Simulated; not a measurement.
NbIr: enthalpy against pressure

NbIr, P4/mmm, a = 2.861 Å, c = 3.870 Å. The structure is a COD entry; whether it is the stable form wasn't checked. The program: r2SCAN, PAW, 500 eV, Γ-centred 14×14×12 mesh on 2 atoms, Gaussian smearing 0.10 eV; no spin polarisation. Cell and atoms are relaxed at each pressure, and no other structure is tried, so the rows at high pressure may lie past a change of phase. y is the enthalpy over the state at zero pressure; there V0 = 15.840 Å³/atom. The pressures are the targets, met within 0.05 GPa.

| P (GPa) | y (eV/atom) |
| --- | --- |
| -2.0 | -0.1985 |
| 0.0 | 0.0000 |
| 2.0 | 0.1970 |
| 5.0 | 0.4899 |
| 10.0 | 0.9716 |
| 20.0 | ? |
| 40.0 | 3.7208 |

**Question.** Fit y = c1 P + c2 P² + c3 P³ to the other rows, say what c1 and c2 mean, and predict the missing value.

**Answer.** Least squares on the rows shown. y = 0.098863 P − 0.00017857 P² + 8.1263×10⁻⁷ P³. Since dH/dP = V, c1 is V0: 0.098863 eV/GPa × 160.2 = 15.838 Å³ against 15.840; c2 = −V0/(2B0) gives B0 = 277 GPa, where a Birch–Murnaghan fit to the volumes of the same runs (not shown) gives 273 GPa. At P = 20.0 the fit asked for gives 1.9123 eV/atom. The run gave 1.9130 eV/atom, so the fit is 0.0007 eV/atom too low, 0.018 % of the span of the series, against an rms of 0.00004 eV/atom on the fitted rows. With a term in P⁴ added, a fit to the same known rows predicts 1.9137 eV/atom, which misses by about as much or more on the other side: the known rows don't fix the higher terms.

Spin–orbit coupling is left out, which can shift energies with elements as heavy as these.

Cost: 7 of the runs behind this (inputs of 2 atoms) needed 34 s to 1.8 min of wall time each (median 48 s), on one thread of Arm Neoverse V1 (where recorded). Of these: r2SCAN cell relaxation, 1.8 min. Launch command of the longest: `dft run input.yaml --threads 1 --pin off --max-ram 2560MiB --backend cpu --events-out ev --progress --plain --runs-dir out`. Some hosts were shared, so the times are rough. The program was a development build.
